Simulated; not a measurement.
PtRh:

```
Pt Rh
1.0
     1.37026    0.79112    4.47624
    -1.37026    0.79112    4.47624
     0.00000   -1.58224    4.47624
Pt Rh
1 1
Direct
  0.00000 0.00000 0.00000
  0.50000 0.50000 0.50000
```

The cell comes from a database or a generator and needn't be the stable form of this composition.

| Quantity | Value |
| --- | --- |
| Program | unnamed code |
| Task | single point |
| Functional | PBE |
| Potentials or basis | built-in PAW |
| Cutoff | 420 eV (not typed: the program's choice for these potentials) |
| k mesh | 11 × 11 × 11 |
| Occupations | fermi-dirac, width 0.05 eV |
| Spin | no spin polarisation |

On this cell: pressure 5.4 GPa; largest force under 0.003 eV/Å; band gap on the k mesh none (metal or under the smearing width).

The same run follows on a disturbed copy (atoms moved at random, drawn with an rms of 0.05 Å):

```
Pt Rh
1.0
     1.37026    0.79112    4.47624
    -1.37026    0.79112    4.47624
     0.00000   -1.58224    4.47624
Pt Rh
1 1
Direct
  0.99921 0.02510 0.97479
  0.49806 0.50077 0.48608
```

Problem. What changes?

Solution. The energy (extrapolated to zero smearing) moves by +15.4 meV/atom; pressure 6.1 GPa; largest force 0.850 eV/Å; band gap on the k mesh none (metal or under the smearing width).

Forces on the atoms (eV/Å):
```
Pt   0.113 -0.138 -0.832
Rh  -0.113  0.138  0.832
```

Stress tensor (GPa, compression positive):
```
 5.93  0.13 -0.15
 0.13  6.28  0.32
-0.15  0.32  6.14
```

Timing: of two timed runs behind this (PBE single point; inputs of 2 atoms), the shorter took 2.2 s of wall time and the longer 17 s, on 2 threads of Arm Neoverse V1. Launch command: `dft run input.yaml --threads 2 --pin off --max-ram 5120MiB --backend cpu --events-out ev --progress --plain --runs-dir out`. The hosts were shared, so the times are rough. The program was a development build.
